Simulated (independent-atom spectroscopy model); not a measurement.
Peak areas are calculated for a homogeneous solid (computed cross sections, dipole angular factors, TPP-2M paths, tabulated binding energies of the elements, no chemical shifts). The TPP-2M gap parameter is set to 0, which shortens the paths if the solid is an insulator. Listed are full shells bound by more than 14 eV, with kinetic energy above 150 eV and area above 1 % of the strongest (a doublet is listed only if both partners pass the cuts on binding and kinetic energy, and then whole if its stronger partner passes 1 %); Auger lines and the 2s levels of N, O and F are left out, and shallow levels are bands in real solids. Conditions: photon energy 1486.7 eV, 60° between source and analyser; density 8.67 g/cm³.

Question: Which composition gives this spectrum?

```
binding energy (eV)  relative intensity
               22.3                 4.5
               23.8                11.2
               26.9                 7.8
               37.4                 1.6
               92.6                 8.8
              115.1                45.4
              119.0                 3.4
              157.0                79.9
              159.3                 3.4
              162.3                62.6
              217.6                18.5
              236.3                 8.8
              304.5                 7.3
              440.1                65.9
              464.0                43.6
              678.8                26.7
              805.2                 7.6
              928.8               100.0
              939.0                 6.4
              948.3                67.1
```

In this model the signal per atom, relative to the largest, is 1.00 for the peak at 928.8, 0.799 for the peak at 157.0.

A. Pr₅Bi₃
B. Pr₂Bi
C. PrBi₃
D. PrBi

Answer: D. Assignments: 22.3 Pr 5p, 23.8 Bi 5d5/2, 26.9 Bi 5d3/2, 37.4 Pr 5s, 92.6 Bi 5p3/2, 115.1 Pr 4d, 119.0 Bi 5p1/2, 157.0 Bi 4f7/2, 159.3 Bi 5s, 162.3 Bi 4f5/2, 217.6 Pr 4p3/2, 236.3 Pr 4p1/2, 304.5 Pr 4s, 440.1 Bi 4d5/2, 464.0 Bi 4d3/2, 678.8 Bi 4p3/2, 805.2 Bi 4p1/2, 928.8 Pr 3d5/2, 939.0 Bi 4s, 948.3 Pr 3d3/2. Intensity over signal per atom gives Pr 100.0/1.00 ≈ 100, Bi 79.9/0.799 ≈ 100, in the ratio 1 : 1.
